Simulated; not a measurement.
# Relaxation: ScPd3

The command:

```bash
dft run input.yaml --threads 2 --pin off --max-ram 3584MiB --backend cpu --events-out ev --progress --plain --runs-dir out
```

input.yaml:

```yaml
crystal:
  lattice:
    - [3.93454053, 3.93454053, 0.0]
    - [0.0, 3.93454053, 3.93454053]
    - [3.93454053, 0.0, 3.93454053]
  atoms:
    - { symbol: Pd, position: [0.0, 0.5, 0.0] }
    - { symbol: Pd, position: [0.5, 0.0, 0.5] }
    - { symbol: Pd, position: [0.0, 0.0, 0.5] }
    - { symbol: Pd, position: [0.5, 0.5, 0.0] }
    - { symbol: Pd, position: [0.0, 0.5, 0.5] }
    - { symbol: Pd, position: [0.5, 0.0, 0.0] }
    - { symbol: Sc, position: [0.0, 0.0, 0.0] }
    - { symbol: Sc, position: [0.5, 0.5, 0.5] }
  symmetry: { tolerance: 0.0003 }
kpoints:
  mp_grid: { grid: [8, 8, 8], shift: [0, 0, 0] }
magnetization:
  spin_polarized: false
scf:
  occupations: { method: fermi_dirac, width: 0.0281 }
  lower_state_search: "off"
hamiltonian:
  pseudopotentials: { kind: paw }
  xc: pbe
basis:
  ecutwfc: 420
  fft_grid_basis: typed
relax:
  max_steps: 60
  cell: { p_target: 5.0 }
  f_tol: 0.03
output:
  forces: true
  stress: true
  eigenvalues: true
  bader: true
  populations: true
  elf: true
  write_potential: true
  volumetric_format: npy
  dos:
    e_range: [-12, 8]
    de: 0.05
    projected: { site_lists: { Pd: [Pd], Sc: [Sc] } }
checkpoint:
  read: saved_state
```

Origin of the cell: a database entry, scaled a little.

The saved state is a converged single point of the same cell.

Steps («new basis» is an SCF on plane waves selected anew at the same cell):

| step | ΔH (meV/atom) | max force component (eV/Å) | P (GPa) | volume (Å³) | SCF iterations | step was |
| --- | --- | --- | --- | --- | --- | --- |
| 1 | 0.0 | 0.000 | 9.14 | 121.82 | 6 | accepted |
| 2 | 0.4 | 0.000 | 1.18 | 127.72 | 7 | rejected |
| 3 | -4.4 | 0.000 | 4.95 | 124.72 | 9 | accepted |
| 4 | -4.5 | 0.000 | 4.94 | 124.72 | 6 | new basis |
| 5 | -4.5 | 0.000 | 5.00 | 124.68 | 6 | accepted |
| 6 | -4.5 | 0.000 | 5.00 | 124.68 | 7 | new basis |

The starting structure.

Space group Pm-3m (No. 221); the run's cell has a = 5.564 Å, b = 5.564 Å, c = 5.564 Å, α = 60.00°, β = 60.00°, γ = 60.00°. Shortest distances: Pd–Pd 2.78 Å, Pd–Sc 2.78 Å.

The relaxed structure.

Space group Pm-3m (No. 221); the run's cell has a = 5.608 Å, b = 5.608 Å, c = 5.608 Å, α = 60.00°, β = 60.00°, γ = 60.00°. Shortest distances: Pd–Pd 2.80 Å, Pd–Sc 2.80 Å.

```xyz
8
Lattice="3.9651 3.9651 0.0000 0.0000 3.9651 3.9651 3.9651 0.0000 3.9651" Properties=species:S:1:pos:R:3 pbc="T T T"
Pd    0.0000    1.9826    1.9826
Pd    3.9651    1.9826    1.9826
Pd    1.9826    0.0000    1.9826
Pd    1.9826    3.9651    1.9826
Pd    1.9826    1.9826    3.9651
Pd    1.9826    1.9826    0.0000
Sc    0.0000    0.0000    0.0000
Sc    3.9651    3.9651    3.9651
```

```
Enthalpy lowered by     : 4.5 meV/atom
Volume change           : 2.35 %
Final pressure          : 5.00 GPa
Relaxation steps listed : 6
```

Caveats: the relaxation held the start's symmetry, so the end may be a saddle point.

Time: 71 s on 2 threads of Arm Neoverse V1, with other jobs on the host, peak memory 0.57 GiB, from a saved density.
